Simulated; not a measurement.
**LiB13C2 — B-11 NMR of the central transition**

Cell: a Materials Project structure (computed, not necessarily an observed phase).

Space group Imma (No. 74); a = 5.6650, b = 10.8087, c = 8.0280 Å.

```csv
site,Wyckoff,site symmetry,x,y,z
Li,4e,mm2,0.5000,0.7500,0.8022
B3,8h,m..,0.0000,0.1667,0.0128
B4,16j,1,0.2531,0.0718,0.9490
B7,16j,1,0.3396,0.0689,0.3411
B13,8h,m..,0.0000,0.9261,0.1777
B18,4e,mm2,0.5000,0.7500,0.1359
C,8h,m..,0.0000,0.6195,0.3709
```

One atom of each set is listed; the run and its k-mesh use a cell of 32 atoms with edges of 7.30, 7.30, 7.30 Å.

Method: Kohn–Sham DFT, r2SCAN, plane waves and PAW, scalar-relativistic, 500 eV cutoff, Γ-centred 7×7×7 k-points, Fermi–Dirac smearing 0.05 eV.

B-11 has I = 3/2 and Q = 40.59 mb (Pyykkö 2018); at 9.4 T its Larmor frequency is ν₀ = 128.4 MHz. Only the quadrupole interaction is simulated: positions count from each site's isotropic chemical shift, and J coupling is left out, as are shift anisotropy and dipolar coupling, which fast spinning averages.

**Question.** Give C_Q, η, the quadrupolar product P_Q = |C_Q|(1 + η²/3)^½, the second-order isotropic shift and the breadth of the pattern (fast magic-angle spinning) for each B site.

**Answer.** 

| site | first shell | C_Q (MHz) | η | P_Q (MHz) | δ_QIS (ppm) | breadth (kHz) |
| --- | --- | --- | --- | --- | --- | --- |
| B3 | 6 B at 1.80–1.84 Å; also 3 Li at 2.49–3.32 Å | -0.933 | 0.11 | 0.935 | -1.32 | 0.377 |
| B4 | 1 C at 1.62 Å, 5 B at 1.75–1.84 Å; also 1 Li at 3.11 Å | 0.609 | 0.29 | 0.617 | -0.578 | 0.170 |
| B7 | 6 B at 1.77–1.83 Å; also 2 Li at 2.45–2.76 Å | -0.735 | 0.67 | 0.787 | -0.940 | 0.278 |
| B13 | 1 C at 1.63 Å, 5 B at 1.76–1.83 Å | 0.530 | 0.38 | 0.542 | -0.445 | 0.132 |
| B18 | 2 C at 1.41 Å, angle 176°; also 1 Li at 2.68 Å | -5.70 | 0.09 | 5.71 | -49.3 | 14.0 |

δ_QIS = −(ν_Q²/30ν₀²)[I(I+1) − 3/4](1 + η²/3) × 10⁶ ppm with ν_Q = 3|C_Q|/[2I(2I−1)]; it falls as 1/B₀² in ppm, and the breadth as 1/B₀ in kHz.

At B18 V_zz points along the line of its two bonds (within 1°).

Run time: a run of the calculation behind this (32 atoms in its input) took 2.1 min (wall time) on one thread of Intel Xeon 6975P-C (Granite Rapids). Launch command: `dft run input.yaml --threads 1 --pin off --max-ram 2560MiB --backend cpu --events-out ev --progress --plain --runs-dir out`. The host was shared, and the program was a development build.
